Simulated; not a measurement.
# TaAl3: LAPW beside PAW

Does the method matter for TaAl3? The same cell, functional and mesh are run with LAPW, all electrons, PAW with frozen cores and all-electron PAW on datasets made for the crystal.

Method: DFT r²SCAN, scalar-relativistic.

## 1. The structure to begin with

Symmetry: I4/mmm, No. 139, tetragonal system. The conventional cell has a = 3.834 Å, b = 3.834 Å, c = 8.503 Å, α = 90.00°, β = 90.00°, γ = 90.00°. Around Ta (site symmetry 4/mmm) lie 12 Al at 2.71 to 2.86 Å. Al (site symmetry 4/mmm) is surrounded by 4 Ta at 2.71 Å and 8 Al at 2.86 Å. Al (site symmetry -4m2) has 8 Al at 2.71 to 2.86 Å and 4 Ta at 2.86 Å as nearest neighbours.

Coordinates:

```cif
data_structure
_symmetry_space_group_name_H-M 'I4/mmm'
_symmetry_Int_Tables_number 139
_cell_length_a 3.8342
_cell_length_b 3.8342
_cell_length_c 8.5026
_cell_angle_alpha 90.000
_cell_angle_beta 90.000
_cell_angle_gamma 90.000
_cell_volume 125.00
loop_
_atom_site_label
_atom_site_type_symbol
_atom_site_symmetry_multiplicity
_atom_site_Wyckoff_symbol
_atom_site_fract_x
_atom_site_fract_y
_atom_site_fract_z
_atom_site_occupancy
Ta1 Ta 2 a 0.00000 0.00000 0.00000 1
Al1 Al 2 b 0.50000 0.50000 0.00000 1
Al2 Al 4 d 0.00000 0.50000 0.25000 1
```

The file gives the conventional cell by its symmetry; the runs use the cell typed in the input.

The cell is one relaxed in the Materials Project, used as it stands.

Atoms are numbered in the order of the input: Ta1, Al2, Al3, Al4.

## 2. LAPW, all electrons

File input.yaml:

```yaml
crystal:
  lattice:
    - [-1.9171008594, 1.9171008594, 4.251296013]
    - [1.9171008594, -1.9171008594, 4.251296013]
    - [1.9171008594, 1.9171008594, -4.251296013]
  atoms:
    - { symbol: Ta, position: [0.0, 0.0, 0.0] }
    - { symbol: Al, position: [0.5, 0.5, 0.0] }
    - { symbol: Al, position: [0.75, 0.25, 0.5] }
    - { symbol: Al, position: [0.25, 0.75, 0.5] }
kpoints:
  mp_grid: { grid: [12, 12, 12] }
  band_path:
    path:
      - [0.0, 0.0, 0.0]
      - [0.0, 0.0, 0.5]
      - [0.25, 0.25, 0.25]
      - [0.0, 0.5, 0.0]
      - [0.0, 0.0, 0.0]
      - [0.5, 0.5, -0.5]
      - [0.3008378577, 0.6991621423, -0.3008378577]
      - [-0.3008378577, 0.3008378577, 0.3008378577]
      - [0.0, 0.0, 0.0]
    npoints: 14
scf:
  occupations: { method: fermi_dirac, width: 0.08 }
hamiltonian:
  xc: r2scan
  pseudopotentials: { kind: all_electron, lapw: { basis_error: 0.001 } }
output:
  forces: true
  stress: true
  eigenvalues: true
  fatbands: true
  populations: true
  dos: { projected: true, de: 0.2, e_range: [-14, 8] }
```

The run is started by

```
dft run input.yaml --threads 1 --pin off --max-ram 4096MiB --backend cpu --events-out ev --progress --plain --runs-dir out
```

## 3. PAW with frozen cores

input.yaml: that of step 2 with these lines changed.

```diff
@@ -28,3 +28,3 @@
   xc: r2scan
-  pseudopotentials: { kind: all_electron, lapw: { basis_error: 0.001 } }
+  pseudopotentials: { kind: paw }
 output:
@@ -33,4 +33,9 @@
   eigenvalues: true
-  fatbands: true
+  efg: { contact_densities: true }
   populations: true
+  bader: true
   dos: { projected: true, de: 0.2, e_range: [-14, 8] }
+  write_density: true
+  write_potential: true
+  elf: true
+  volumetric_format: npy
```

## 4. All-electron PAW on datasets made for the crystal

input.yaml: that of step 3 with these lines changed.

```diff
@@ -23,3 +23,3 @@
       - [0.0, 0.0, 0.0]
-    npoints: 14
+    npoints: 8
 scf:
@@ -28,3 +28,3 @@
   xc: r2scan
-  pseudopotentials: { kind: paw }
+  pseudopotentials: { kind: all_electron, datasets: crystal }
 output:
@@ -34,8 +34 @@
   efg: { contact_densities: true }
-  populations: true
-  bader: true
-  dos: { projected: true, de: 0.2, e_range: [-14, 8] }
-  write_density: true
-  write_potential: true
-  elf: true
-  volumetric_format: npy
```

(Steps that only read results are left out.)

**Question.** What will these runs give? Wanted: pressure; gap; Bader charges; highest ELF.

As calculated:

| quantity | value |
| --- | --- |
| pressure | LAPW 0.13, PAW 0.15, crystal datasets 0.13 GPa |
| gap (LAPW) | none |
| Bader charges (PAW) | Ta1 -1.25, Al2 +0.44, Al3 +0.40 e |
| highest ELF (PAW) | 0.68, 1.18 Å from Al |

**Reading.** The pressure is within half a GPa of zero, so the volume is close to equilibrium at this level. Bands cross the Fermi level: the crystal is a metal at this level. Ta 5d carries the largest share, 80 %, of the projected states within 0.3 eV of the Fermi level. The projection holds only the free atom's occupied shells (Ta 6s, Ta 5d, Al 3s, Al 3p in this range). The field gradient at Ta1, the largest by crystal datasets, is -22.80 by PAW and -22.05 by crystal datasets (10²¹ V/m²), within 5 %. No spin–orbit coupling: at heavy atoms the gradients can be off by tens of per cent for that reason. In pressure, PAW differs from LAPW by +0.03 GPa. Spin-orbit coupling is left out, though the cell holds Ta; in elements this heavy it can shift bands and gaps by tenths of an eV.

Run times: 3 timed runs behind this (inputs of 4 atoms) took 1.9 to 2.7 min of wall time each, on one thread (processor not recorded). The program was a development build.
